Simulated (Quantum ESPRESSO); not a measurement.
# TaC (Fm-3m) in Quantum ESPRESSO: further runs, part 2 of 2

Quantum ESPRESSO 7.5. The steps go on from the part before.

### Step 4. Band structure, PBE

Contents of pw.in:

```
&CONTROL
  calculation = 'scf'
  prefix = 'pwscf'
  outdir = './tmp'
  pseudo_dir = './pseudo'
  tprnfor = .true.
  tstress = .true.
  disk_io = 'low'
/
&SYSTEM
  ibrav = 0
  nat = 2
  ntyp = 2
  ecutwfc = 88
  nbnd = 23
  occupations = 'smearing'
  smearing = 'fd'
  degauss = 0.00367493
/
&ELECTRONS
  conv_thr = 4d-10
  electron_maxstep = 120
  mixing_beta = 0.5
/
ATOMIC_SPECIES
Ta   180.9479 Ta_ONCV_PBE-1.2.upf
C     12.0110 C_ONCV_PBE-1.2.upf
CELL_PARAMETERS angstrom
   0.0000000000    2.2230000000    2.2230000000
   2.2230000000    0.0000000000    2.2230000000
   2.2230000000    2.2230000000    0.0000000000
ATOMIC_POSITIONS angstrom
Ta     0.0000000000    0.0000000000    0.0000000000
C      2.2230000000    2.2230000000    2.2230000000
K_POINTS automatic
10 10 10 0 0 0
```

Contents of pp_density.in:

```
&INPUTPP
  prefix = 'pwscf'
  outdir = './tmp'
  filplot = 'density.dat'
  plot_num = 0
/
&PLOT
  nfile = 1
  filepp(1) = 'density.dat'
  iflag = 3
  output_format = 6
  fileout = 'density.cube'
/
```

Contents of pp_potential.in:

```
&INPUTPP
  prefix = 'pwscf'
  outdir = './tmp'
  filplot = 'potential.dat'
  plot_num = 11
/
&PLOT
  nfile = 1
  filepp(1) = 'potential.dat'
  iflag = 3
  output_format = 6
  fileout = 'potential.cube'
/
```

Contents of pp_elf.in:

```
&INPUTPP
  prefix = 'pwscf'
  outdir = './tmp'
  filplot = 'elf.dat'
  plot_num = 8
/
&PLOT
  nfile = 1
  filepp(1) = 'elf.dat'
  iflag = 3
  output_format = 6
  fileout = 'elf.cube'
/
```

Contents of bands.in:

```
&CONTROL
  calculation = 'bands'
  prefix = 'pwscf'
  outdir = './tmp'
  pseudo_dir = './pseudo'
  disk_io = 'low'
  verbosity = 'high'
/
&SYSTEM
  ibrav = 0
  nat = 2
  ntyp = 2
  ecutwfc = 88
  nbnd = 23
  occupations = 'smearing'
  smearing = 'fd'
  degauss = 0.00367493
/
&ELECTRONS
  conv_thr = 1d-08
  electron_maxstep = 120
  mixing_beta = 0.5
  diago_full_acc = .true.
  startingwfc = 'random'
/
ATOMIC_SPECIES
Ta   180.9479 Ta_ONCV_PBE-1.2.upf
C     12.0110 C_ONCV_PBE-1.2.upf
CELL_PARAMETERS angstrom
   0.0000000000    2.2230000000    2.2230000000
   2.2230000000    0.0000000000    2.2230000000
   2.2230000000    2.2230000000    0.0000000000
ATOMIC_POSITIONS angstrom
Ta     0.0000000000    0.0000000000    0.0000000000
C      2.2230000000    2.2230000000    2.2230000000
K_POINTS crystal
60
 0.0000000000  0.0000000000  0.0000000000 1
 0.0625000000  0.0000000000  0.0625000000 1
 0.1250000000  0.0000000000  0.1250000000 1
 0.1875000000  0.0000000000  0.1875000000 1
 0.2500000000  0.0000000000  0.2500000000 1
 0.3125000000  0.0000000000  0.3125000000 1
 0.3750000000  0.0000000000  0.3750000000 1
 0.4375000000  0.0000000000  0.4375000000 1
 0.5000000000  0.0000000000  0.5000000000 1
 0.5000000000  0.0625000000  0.5625000000 1
 0.5000000000  0.1250000000  0.6250000000 1
 0.5000000000  0.1875000000  0.6875000000 1
 0.5000000000  0.2500000000  0.7500000000 1
 0.4375000000  0.3125000000  0.7500000000 1
 0.3750000000  0.3750000000  0.7500000000 1
 0.3375000000  0.3375000000  0.6750000000 1
 0.3000000000  0.3000000000  0.6000000000 1
 0.2625000000  0.2625000000  0.5250000000 1
 0.2250000000  0.2250000000  0.4500000000 1
 0.1875000000  0.1875000000  0.3750000000 1
 0.1500000000  0.1500000000  0.3000000000 1
 0.1125000000  0.1125000000  0.2250000000 1
 0.0750000000  0.0750000000  0.1500000000 1
 0.0375000000  0.0375000000  0.0750000000 1
 0.0000000000  0.0000000000  0.0000000000 1
 0.0625000000  0.0625000000  0.0625000000 1
 0.1250000000  0.1250000000  0.1250000000 1
 0.1875000000  0.1875000000  0.1875000000 1
 0.2500000000  0.2500000000  0.2500000000 1
 0.3125000000  0.3125000000  0.3125000000 1
 0.3750000000  0.3750000000  0.3750000000 1
 0.4375000000  0.4375000000  0.4375000000 1
 0.5000000000  0.5000000000  0.5000000000 1
 0.5250000000  0.4500000000  0.5250000000 1
 0.5500000000  0.4000000000  0.5500000000 1
 0.5750000000  0.3500000000  0.5750000000 1
 0.6000000000  0.3000000000  0.6000000000 1
 0.6250000000  0.2500000000  0.6250000000 1
 0.5833333333  0.2500000000  0.6666666667 1
 0.5416666667  0.2500000000  0.7083333333 1
 0.5000000000  0.2500000000  0.7500000000 1
 0.5000000000  0.2857142857  0.7142857143 1
 0.5000000000  0.3214285714  0.6785714286 1
 0.5000000000  0.3571428571  0.6428571429 1
 0.5000000000  0.3928571429  0.6071428571 1
 0.5000000000  0.4285714286  0.5714285714 1
 0.5000000000  0.4642857143  0.5357142857 1
 0.5000000000  0.5000000000  0.5000000000 1
 0.4821428571  0.4821428571  0.5357142857 1
 0.4642857143  0.4642857143  0.5714285714 1
 0.4464285714  0.4464285714  0.6071428571 1
 0.4285714286  0.4285714286  0.6428571429 1
 0.4107142857  0.4107142857  0.6785714286 1
 0.3928571429  0.3928571429  0.7142857143 1
 0.3750000000  0.3750000000  0.7500000000 1
 0.6250000000  0.2500000000  0.6250000000 1
 0.5937500000  0.1875000000  0.5937500000 1
 0.5625000000  0.1250000000  0.5625000000 1
 0.5312500000  0.0625000000  0.5312500000 1
 0.5000000000  0.0000000000  0.5000000000 1
```

Run with:

```bash
> OMP_NUM_THREADS=1 pw.x -in pw.in > pw.out
> OMP_NUM_THREADS=1 pp.x -in pp_density.in > pp_density.out
> OMP_NUM_THREADS=1 pp.x -in pp_potential.in > pp_potential.out
> OMP_NUM_THREADS=1 pp.x -in pp_elf.in > pp_elf.out
> OMP_NUM_THREADS=1 pw.x -in bands.in > bands.out
```

Results (log left out):

| Property | Result |
| --- | --- |
| Free energy | -6913.7870 eV |
| Pressure | 6.4 GPa |
| Band gap on the k mesh | none (metal or under the smearing width) |

Levels at the corners of the path, in eV from the Fermi level:
```
point  band 11  band 12  band 13  band 14  band 15  band 16  band 17  band 18  band 19  band 20
    Γ   -20.45   -14.78    -1.29    -1.29    -1.29    -0.45    -0.45    -0.45     0.75     0.75
    X   -20.46   -12.68    -4.58    -4.52    -1.72    -1.72     2.72     4.17     4.17     7.05
    W   -20.46   -11.77    -5.25    -4.96    -4.96     1.66     1.66     4.18     5.10     6.51
    K   -20.45   -11.89    -5.87    -4.86    -3.79    -0.56     3.22     4.05     6.39     6.48
    Γ   -20.45   -14.78    -1.29    -1.29    -1.29    -0.45    -0.45    -0.45     0.75     0.75
    L   -20.45   -10.29    -8.71    -5.45    -5.45     2.79     2.79     3.77     5.42    10.05
    U   -20.45   -11.89    -5.87    -4.86    -3.79    -0.56     3.22     4.05     6.39     6.48
    W   -20.46   -11.77    -5.25    -4.96    -4.96     1.66     1.66     4.18     5.10     6.51
    L   -20.45   -10.29    -8.71    -5.45    -5.45     2.79     2.79     3.77     5.42    10.05
    K   -20.45   -11.89    -5.87    -4.86    -3.79    -0.56     3.22     4.05     6.39     6.48
    U   -20.45   -11.89    -5.87    -4.86    -3.79    -0.56     3.22     4.05     6.39     6.48
    X   -20.46   -12.68    -4.58    -4.52    -1.72    -1.72     2.72     4.17     4.17     7.05
```

Caveat: spin-orbit coupling is left out, which moves the levels of the heavy elements.

### Step 5. Band structure, RPBE

Edit pw.in of step 4 so:

```diff
@@ -15,2 +15,3 @@
   nbnd = 23
+  input_dft = 'rpbe'
   occupations = 'smearing'
```

Edit bands.in of step 4 so:

```diff
@@ -14,2 +14,3 @@
   nbnd = 23
+  input_dft = 'rpbe'
   occupations = 'smearing'
```

Potentials or basis: SG15 PBE 1.2.

Run with:

```bash
> OMP_NUM_THREADS=1 pw.x -in pw.in > pw.out
> OMP_NUM_THREADS=1 pw.x -in bands.in > bands.out
```

pw.out:

```text
This program is part of the open-source Quantum ESPRESSO suite
     for quantum simulation of materials; please cite
         "P. Giannozzi et al., J. Phys.:Condens. Matter 21 395502 (2009);
         "P. Giannozzi et al., J. Phys.:Condens. Matter 29 465901 (2017);
         "P. Giannozzi et al., J. Chem. Phys. 152 154105 (2020);
     in publications or presentations arising from this work. More details at

     IMPORTANT: XC functional enforced from input :
     Exchange-correlation= RPBE
                           (   1   4  44   4   0   0   0)
     Any further DFT definition will be discarded
     Please, verify this is what you really want

     Message from routine setup:
     using ibrav=0 with symmetry is DISCOURAGED, use correct ibrav instead

     G-vector sticks info
     --------------------
     sticks:   dense  smooth     PW     G-vecs:    dense   smooth      PW
     Sum         847     847    253                16529    16529    2733

     Using Slab Decomposition

     bravais-lattice index     =            0
     lattice parameter (alat)  =       5.9409  a.u.
     unit-cell volume          =     148.2672 (a.u.)^3
     number of atoms/cell      =            2
     number of atomic types    =            2
     number of electrons       =        31.00
     number of Kohn-Sham states=           23
     kinetic-energy cutoff     =      88.0000  Ry
     charge density cutoff     =     352.0000  Ry
     scf convergence threshold =      4.0E-10
     mixing beta               =       0.5000
     number of iterations used =            8  plain     mixing
     Exchange-correlation= RPBE
                           (   1   4  44   4   0   0   0)

     celldm(1)=   5.940915  celldm(2)=   0.000000  celldm(3)=   0.000000
     celldm(4)=   0.000000  celldm(5)=   0.000000  celldm(6)=   0.000000

     crystal axes: (cart. coord. in units of alat)
               a(1) = (   0.000000   0.707107   0.707107 )
               a(2) = (   0.707107   0.000000   0.707107 )
               a(3) = (   0.707107   0.707107   0.000000 )

     reciprocal axes: (cart. coord. in units 2 pi/alat)
               b(1) = ( -0.707107  0.707107  0.707107 )
               b(2) = (  0.707107 -0.707107  0.707107 )
               b(3) = (  0.707107  0.707107 -0.707107 )

     PseudoPot. # 1 for Ta read from file:
     Ta_ONCV_PBE-1.2.upf
     Pseudo is Norm-conserving, Zval = 27.0
     Generated using ONCVPSP code by D. R. Hamann
     Using radial grid of  602 points,  8 beta functions with:
                l(1) =   0
                l(2) =   0
                l(3) =   1
                l(4) =   1
                l(5) =   2
                l(6) =   2
                l(7) =   3
                l(8) =   3

     PseudoPot. # 2 for C  read from file:
     C_ONCV_PBE-1.2.upf
     Pseudo is Norm-conserving, Zval =  4.0
     Generated using ONCVPSP code by D. R. Hamann
     Using radial grid of  602 points,  4 beta functions with:
                l(1) =   0
                l(2) =   0
                l(3) =   1
                l(4) =   1

     atomic species   valence    mass     pseudopotential
     Ta               27.00   180.94790     Ta( 1.00)
     C                 4.00    12.01100     C ( 1.00)

     48 Sym. Ops., with inversion, found

   Cartesian axes

     site n.     atom                  positions (alat units)
         1        Ta     tau(   1) = (   0.0000000   0.0000000   0.0000000  )
         2        C      tau(   2) = (   0.7071068   0.7071068   0.7071068  )

     number of k points=    47  Fermi-Dirac smearing, width (Ry)=  0.0037
                       cart. coord. in units 2pi/alat
        k(    1) = (   0.0000000   0.0000000   0.0000000), wk =   0.0020000
        k(    2) = (   0.0707107   0.0707107  -0.0707107), wk =   0.0160000
        k(    3) = (   0.1414214   0.1414214  -0.1414214), wk =   0.0160000
        k(    4) = (   0.2121320   0.2121320  -0.2121320), wk =   0.0160000
        k(    5) = (   0.2828427   0.2828427  -0.2828427), wk =   0.0160000
        k(    6) = (  -0.3535534  -0.3535534   0.3535534), wk =   0.0080000
[... 39 lines left out ...]
        k(   46) = (  -0.0707107  -0.3535534   0.6363961), wk =   0.0480000
        k(   47) = (  -0.7071068   0.2828427   0.0000000), wk =   0.0240000

     Dense  grid:    16529 G-vectors     FFT dimensions: (  36,  36,  36)

     Initial potential from superposition of free atoms

     starting charge      30.9037, renormalised to      31.0000
     Starting wfcs are random

     Self-consistent Calculation

     iteration #  1     ecut=    88.00 Ry     beta= 0.50
     Davidson diagonalization with overlap
     ethr =  1.00E-02,  avg # of iterations =  9.3

     total energy              =    -507.99834388 Ry
     estimated scf accuracy    <       0.72046920 Ry

     iteration #  2     ecut=    88.00 Ry     beta= 0.50
     Davidson diagonalization with overlap
     ethr =  2.32E-03,  avg # of iterations =  2.0
[... 50 lines left out ...]
     total energy              =    -508.27758271 Ry
     estimated scf accuracy    <          6.6E-10 Ry

     iteration # 10     ecut=    88.00 Ry     beta= 0.50
     Davidson diagonalization with overlap
     ethr =  2.12E-12,  avg # of iterations =  2.0

     End of self-consistent calculation

          k = 0.0000 0.0000 0.0000 (  2085 PWs)   bands (ev):

   -39.5382  -5.7871  -5.7871  -5.7871   8.6056   8.6525   8.6525   8.6525
     8.6810   8.6810   8.6810  14.5535  28.0833  28.0833  28.0833  28.8504
    28.8504  28.8504  30.1060  30.1060  36.0351  39.2210  53.2299

          k = 0.0707 0.0707-0.0707 (  2073 PWs)   bands (ev):

   -39.5338  -5.8593  -5.7943  -5.7943   8.6078   8.6513   8.6554   8.6554
     8.6777   8.6777   8.6811  14.8328  26.8464  27.2866  27.2866  28.6224
    28.6224  29.5222  31.6869  31.6869  36.5524  39.9162  50.6382
[... 163 lines left out ...]
          k = 0.0000-0.5657 0.5657 (  2075 PWs)   bands (ev):

   -39.4763  -6.3521  -6.1471  -5.9967   8.6381   8.6470   8.6477   8.6574
     8.6719   8.6788   8.6817  17.1701  23.9590  24.5178  26.0045  28.2422
    32.9031  33.4669  34.6808  36.0975  39.2842  41.3317  44.6371

          k =-0.7071 0.0000 0.0000 (  2068 PWs)   bands (ev):

   -39.4757  -6.4231  -6.0371  -6.0371   8.6385   8.6450   8.6533   8.6533
     8.6782   8.6782   8.6791  16.6374  24.7132  24.8435  27.5767  27.5767
    32.0684  33.5216  33.5216  36.4654  37.6352  41.3200  47.5204

          k = 0.2828 0.1414 0.0000 (  2059 PWs)   bands (ev):

   -39.5128  -6.1054  -5.9029  -5.8360   8.6184   8.6526   8.6621   8.6630
     8.6675   8.6701   8.6769  16.1550  23.8682  25.6297  25.7763  28.3731
    30.9920  31.6104  32.6379  35.6515  39.0067  42.7142  44.8288

          k = 0.3536 0.2121-0.0707 (  2057 PWs)   bands (ev):

   -39.5001  -6.2579  -5.9578  -5.8598   8.6245   8.6502   8.6547   8.6608
     8.6702   8.6729   8.6808  17.0630  22.8546  24.7193  25.1023  29.1434
    31.7428  32.4130  34.0969  37.1379  39.3311  42.7313  43.5308
[... 55 lines left out ...]
          k =-0.0000-0.4243 0.5657 (  2085 PWs)   bands (ev):

   -39.4777  -6.2600  -6.2372  -5.9782   8.6371   8.6449   8.6498   8.6593
     8.6672   8.6782   8.6838  17.6696  23.1320  24.3752  24.9425  29.9263
    31.7984  33.4169  35.3141  36.3766  41.2495  41.8165  42.6053

          k =-0.7071 0.1414 0.0000 (  2072 PWs)   bands (ev):

   -39.4757  -6.3871  -6.0748  -6.0406   8.6385   8.6459   8.6527   8.6528
     8.6768   8.6782   8.6790  16.9073  24.6045  24.6047  26.1038  28.3520
    33.1580  33.2354  33.5259  36.3590  38.6077  41.3714  45.8504

          k =-0.1414-0.4243 0.7071 (  2065 PWs)   bands (ev):

   -39.4796  -6.3093  -6.1445  -5.9885   8.6360   8.6452   8.6529   8.6585
     8.6663   8.6772   8.6837  17.5964  23.1897  24.4058  24.8488  29.9775
    31.9246  33.4794  34.3981  37.0543  40.6457  41.7682  43.1567

          k =-0.0707-0.3536 0.6364 (  2078 PWs)   bands (ev):

   -39.4772  -6.2769  -6.1981  -6.0111   8.6374   8.6466   8.6493   8.6573
     8.6686   8.6793   8.6818  17.6527  23.3513  24.3559  24.7276  30.8712
    30.9622  33.4645  35.1440  36.0547  41.7164  42.0540  42.9796

          k =-0.7071 0.2828 0.0000 (  2082 PWs)   bands (ev):

   -39.4757  -6.2919  -6.1727  -6.0463   8.6385   8.6483   8.6509   8.6519
     8.6745   8.6784   8.6788  17.4323  24.3627  24.3685  24.4092  30.0506
    31.8990  33.5328  34.3224  35.9360  41.2784  42.0667  43.7051

     the Fermi energy is    29.3643 ev

!    total energy              =    -508.27758271 Ry
     estimated scf accuracy    <          3.5E-11 Ry
     smearing contrib. (-TS)   =      -0.00018441 Ry
     internal energy E=F+TS    =    -508.27739830 Ry

     The total energy is F=E-TS. E is the sum of the following terms:
     one-electron contribution =    -132.24125689 Ry
     hartree contribution      =     102.87541626 Ry
     xc contribution           =     -44.34535849 Ry
     ewald contribution        =    -434.56619919 Ry

     convergence has been achieved in  10 iterations

     Forces acting on atoms (cartesian axes, Ry/au):

     atom    1 type  1   force =     0.00000000   -0.00000000   -0.00000000
     atom    2 type  2   force =    -0.00000000   -0.00000000    0.00000000

     Total force =     0.000000     Total SCF correction =     0.000000

     Computing stress (Cartesian axis) and pressure

          total   stress  (Ry/bohr**3)                   (kbar)     P=      137.39
   0.00093396   0.00000000   0.00000000          137.39        0.00        0.00
   0.00000000   0.00093396   0.00000000            0.00      137.39        0.00
   0.00000000   0.00000000   0.00093396            0.00        0.00      137.39

=------------------------------------------------------------------------------=
   JOB DONE.
=------------------------------------------------------------------------------=
```

What came out:

| Property | Result |
| --- | --- |
| Free energy | -6915.4688 eV |
| Pressure | 13.7 GPa |
| Band gap on the k mesh | none (metal or under the smearing width) |

Levels at the corners of the path, in eV from the Fermi level:
```
point  band 13  band 14  band 15  band 16  band 17  band 18
    Γ    -1.28    -1.28    -1.28    -0.51    -0.51    -0.51
    X    -4.65    -4.52    -1.79    -1.79     2.70     4.16
    W    -5.27    -5.01    -5.01     1.64     1.64     4.17
    K    -5.89    -4.92    -3.84    -0.57     3.22     4.03
    Γ    -1.28    -1.28    -1.28    -0.51    -0.51    -0.51
    L    -8.72    -5.48    -5.48     2.78     2.78     3.76
    U    -5.89    -4.92    -3.84    -0.57     3.22     4.03
    W    -5.27    -5.01    -5.01     1.64     1.64     4.17
    L    -8.72    -5.48    -5.48     2.78     2.78     3.76
    K    -5.89    -4.92    -3.84    -0.57     3.22     4.03
    U    -5.89    -4.92    -3.84    -0.57     3.22     4.03
    X    -4.65    -4.52    -1.79    -1.79     2.70     4.16
```

Caveat: the potentials were made for another functional, which shifts forces and pressure; spin-orbit coupling is left out, which moves the levels of the heavy elements.

### Step 6. Band structure, AM05

Edit pw.in of step 5 so:

```diff
@@ -15,3 +15,3 @@
   nbnd = 23
-  input_dft = 'rpbe'
+  input_dft = 'XC-000I-000I-120L-135L-000I-000I'
   occupations = 'smearing'
```

Edit bands.in of step 5 so:

```diff
@@ -14,3 +14,3 @@
   nbnd = 23
-  input_dft = 'rpbe'
+  input_dft = 'XC-000I-000I-120L-135L-000I-000I'
   occupations = 'smearing'
```

Potentials or basis: SG15 PBE 1.2.

Run with:

```bash
> OMP_NUM_THREADS=1 pw.x -in pw.in > pw.out
> OMP_NUM_THREADS=1 pw.x -in bands.in > bands.out
```

It converged, with:

```
Free energy            : -6905.6257 eV
Pressure               : -3.7 GPa
Band gap on the k mesh : none (metal or under the smearing width)
```

Levels at the corners of the path, in eV from the Fermi level:
| point | band 12 | band 13 | band 14 | band 15 | band 16 | band 17 | band 18 | band 19 |
| --- | --- | --- | --- | --- | --- | --- | --- | --- |
| Γ | -14.83 | -1.31 | -1.31 | -1.31 | -0.39 | -0.39 | -0.39 | 0.74 |
| X | -12.67 | -4.60 | -4.59 | -1.69 | -1.69 | 2.75 | 4.25 | 4.25 |
| W | -11.74 | -5.27 | -4.99 | -4.99 | 1.69 | 1.69 | 4.27 | 5.05 |
| K | -11.86 | -5.92 | -4.89 | -3.78 | -0.58 | 3.28 | 4.13 | 6.46 |
| Γ | -14.83 | -1.31 | -1.31 | -1.31 | -0.39 | -0.39 | -0.39 | 0.74 |
| L | -10.24 | -8.80 | -5.46 | -5.46 | 2.84 | 2.84 | 3.81 | 5.30 |
| U | -11.86 | -5.92 | -4.89 | -3.78 | -0.58 | 3.28 | 4.13 | 6.46 |
| W | -11.74 | -5.27 | -4.99 | -4.99 | 1.69 | 1.69 | 4.27 | 5.05 |
| L | -10.24 | -8.80 | -5.46 | -5.46 | 2.84 | 2.84 | 3.81 | 5.30 |
| K | -11.86 | -5.92 | -4.89 | -3.78 | -0.58 | 3.28 | 4.13 | 6.46 |
| U | -11.86 | -5.92 | -4.89 | -3.78 | -0.58 | 3.28 | 4.13 | 6.46 |
| X | -12.67 | -4.60 | -4.59 | -1.69 | -1.69 | 2.75 | 4.25 | 4.25 |

Caveat: the potentials were made for another functional, which shifts forces and pressure; spin-orbit coupling is left out, which moves the levels of the heavy elements.

### Step 7. Summary

```csv
level,form of the LDA correlation,gap on the mesh (eV),pressure (GPa)
LDA,PZ81,none,-12.3
PBEsol,-,none,-2.4
PBE,-,none,6.4
RPBE,-,none,13.7
AM05,-,none,-3.7
```

Alike in all rows: task band structure; potentials or basis SG15 PBE 1.2; no spin polarisation; cell as given; k mesh 10 × 10 × 10; cutoff (eV) 1197; smearing fermi-dirac 0.05 eV.

Every run on the cell as given and a fine mesh finds a metal. The pressure there spans -12.3 GPa (LDA) to 13.7 GPa (RPBE); a positive pressure means that this level wants a larger cell, a negative one a smaller.

Caveats: spin-orbit coupling is left out, which moves the levels of the heavy elements; the potentials were made for another functional, which shifts forces and pressure (some runs).

Total energies depend on the potentials used, so only differences within one code and one set of settings carry meaning.
